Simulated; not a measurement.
# Bi on an In site in InP

Computed with an electronic-structure code, DFT PBE, scalar-relativistic, plane waves, PAW. (420 eV cutoff, 3×3×3 k-mesh, Gaussian smearing of 0.01 eV, collinear spin in charge +1 alone)

Host crystal, relaxed:

```cif
data_structure
_symmetry_space_group_name_H-M 'P 1'
_symmetry_Int_Tables_number 1
_cell_length_a 4.2063
_cell_length_b 4.2063
_cell_length_c 6.9051
_cell_angle_alpha 90.000
_cell_angle_beta 90.000
_cell_angle_gamma 120.000
_cell_volume 105.80
loop_
_atom_site_label
_atom_site_type_symbol
_atom_site_fract_x
_atom_site_fract_y
_atom_site_fract_z
_atom_site_occupancy
In1 In 0.66667 0.33333 0.50017 1
In2 In 0.33333 0.66667 0.00017 1
P1 P 0.66667 0.33333 0.87483 1
P2 P 0.33333 0.66667 0.37483 1
```

Supercell of 16 atoms, rows in host cell vectors: 0 0 -1; 0 2 0; 2 0 0. Atoms relax at the host's cell, keeping the symmetry that the supercell leaves at the site. The cell is small, so energies carry finite-size errors of tenths of an eV. The host's Kohn–Sham gap is 0.50 eV. Atoms are taken from and returned to the elements' standard states. Charged cells are corrected for image charges with the computed static dielectric tensor (mean 14.2) and aligned with the host's potential at far atoms (alignment terms reach 0.51 eV; the program doubts the alignment in some charges, where it is up to 0.51 eV). No band-filling term is added, and the Fermi level counts from the host's valence band top.

Spin-orbit coupling is left out, which matters for the bands and energies of heavy elements.

Defect: Bi on an In site set at (0.667, 0.333, 0.500) of the host cell. Before relaxation its nearest neighbours are 3 P at 2.58 Å, 1 P at 2.59 Å.

```tsv
charge	E_f at the valence band top (eV)	over the neutral state (eV)	moment (μB)	largest move (Å)	atoms near the site
+2	1.61	0.05	0.00	0.10	3 P at 2.66 Å, 1 P at 2.67 Å
+1	1.23	-0.34	0.11	0.14	3 P at 2.71 Å, 1 P at 2.73 Å
0	1.57	0.00	0.00	0.23	3 P at 2.73 Å, 1 P at 2.80 Å
```

Among the charges computed the stable one is +1 at the valence band top, changing to 0 at 0.34 eV. In charge +2 the extra carrier would gain by moving to a band edge of the host, so it isn't bound in the gap. In charge +2, +1, 0 the cell has partly filled bands: a level of the defect may be part filled, the carrier may sit in the host's bands, or levels may cross between the k points, so transitions that involve it are doubtful. Without the alignment that the program doubts, the level (+1/0) would lie at 0.62 eV, outside the gap, so these runs don't decide whether the defect changes charge there. Fractional moments come from partly filled bands of the small cell.

Timing: 7 of the runs behind this took 5.6 s to 2.5 min of wall time each (median 31 s), on 1 to 4 threads of Intel Xeon at 2.5 GHz (Skylake/Cascade Lake), where recorded. For example: PBE single point, 15 s on 4 threads; PBE relaxation (3 runs), 65 s to 2.5 min each on 4 threads. Launch command of the longest: `dft run input.yaml --threads 4 --pin off --max-ram 10240MiB --backend cpu --events-out ev --progress --plain --runs-dir out`. Each time covers all that its run computed. Some machines were shared, and the program was a development build.
